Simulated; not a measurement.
**CaIn: a fit and a missing row**

CaIn, Pm-3m, a = 3.862 Å. The structure is a Materials Project entry; whether it is the stable form wasn't checked. The program: PBE, PAW, 420 eV, Γ-centred 12×12×12 mesh on 2 atoms, Gaussian smearing 0.10 eV; no spin polarisation. Symmetry fixes shape and atoms, so the cell is only scaled; pressure is positive in compression.

| V (Å³/atom) | P (GPa) |
| --- | --- |
| 25.354 | 5.82 |
| 26.218 | 4.00 |
| 27.082 | 2.44 |
| 27.947 | 1.12 |
| 28.811 | 0.00 |
| 29.675 | ? |
| 30.540 | -1.76 |
| 31.692 | -2.63 |

Question: Take V0 = 28.811 Å³/atom, fit the third-order Birch–Murnaghan form to the other rows, and predict the missing pressure.

Answer: With the Eulerian strain f = ½[(V0/V)^(2/3) − 1] and y = P/[3f(1 + 2f)^(5/2)], the form is the line y = B0 + 1.5 B0 (B0′ − 4) f. Rows (f, y): 0.04447, 35.3; 0.03245, 35.1; 0.02106, 34.8; 0.01025, 34.6; -0.01905, 33.9; -0.03078, 33.4. Means f = 0.009733, y = 34.517; Σ(Δf)² = 0.004321, ΣΔfΔy = 0.1067; the slope is their ratio. y = 34.28 + 24.69 f GPa, so B0 = 34.3 GPa and B0′ = 4 + 2 × (24.69)/(3 × 34.28) = 4.48. At V = 29.675, f = -0.00975, y = 34.04 and P = -0.95 GPa. The run gave -0.95 GPa, the same to the digits shown.

Wall time of the runs with 2 atoms in the input, where recorded: PBE single point (7 runs), 2.7 to 3.4 s each on one thread (processor not recorded); PBE cell relaxation, 11 s on 2 threads of Arm Neoverse V1. Each time covers all that its run computed. Some hosts were shared with other jobs. The program was a development build.
